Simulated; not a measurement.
A sublattice moved along a line in NbRu

Level of theory: DFT r2SCAN, scalar-relativistic, plane waves, PAW. Settings: plane waves to 500 eV, k-mesh 16×16×14 (Γ-centred), Gaussian smearing 0.15 eV. No spin polarisation. Energies are free energies at this smearing, counted from the undisturbed cell; pressure is positive in compression.

The starting cell (as given, not relaxed at this level; it stands at 9.8 GPa, and it needn't be the usual structure):

```
Nb Ru
1.0
     3.00000    0.00000    0.00000
     0.00000    3.00000    0.00000
     0.00000    0.00000    3.38000
Nb Ru
1 1
Direct
  0.00000 0.00000 0.00000
  0.50000 0.50000 0.50000
```

Every Nb atom is moved by x along the Cartesian unit vector (1.000, 0.000, 0.000); the cell and all other atoms stay fixed. The cell is metallic on the mesh throughout. At 10 GPa the given cell is far from its own equilibrium, so these figures belong to a strongly strained crystal.

```csv
x (Å),ΔE (meV/cell),force along x on the moved atoms (eV/Å),pressure (GPa)
-0.2000,?,?,12.6
-0.1000,26.5,0.52,10.6
0.0000,0.0,0.00,9.8
0.1500,58.8,-0.76,11.4
```

Question: Give the withheld values.

Answer: ΔE (meV/cell) at x (Å) = -0.2000: 102.7; force along x on the moved atoms (eV/Å) at x (Å) = -0.2000: 0.99.

Run times: 4 of the runs behind this (r2SCAN single point; inputs of 2 atoms) took 23 to 67 s of wall time each, on one thread of Arm Neoverse V2. Launch command: `dft run input.yaml --threads 1 --pin off --max-ram 2560MiB --backend cpu --events-out ev --progress --plain --runs-dir out`. The hosts were shared, so the times are rough. The program was a development build.
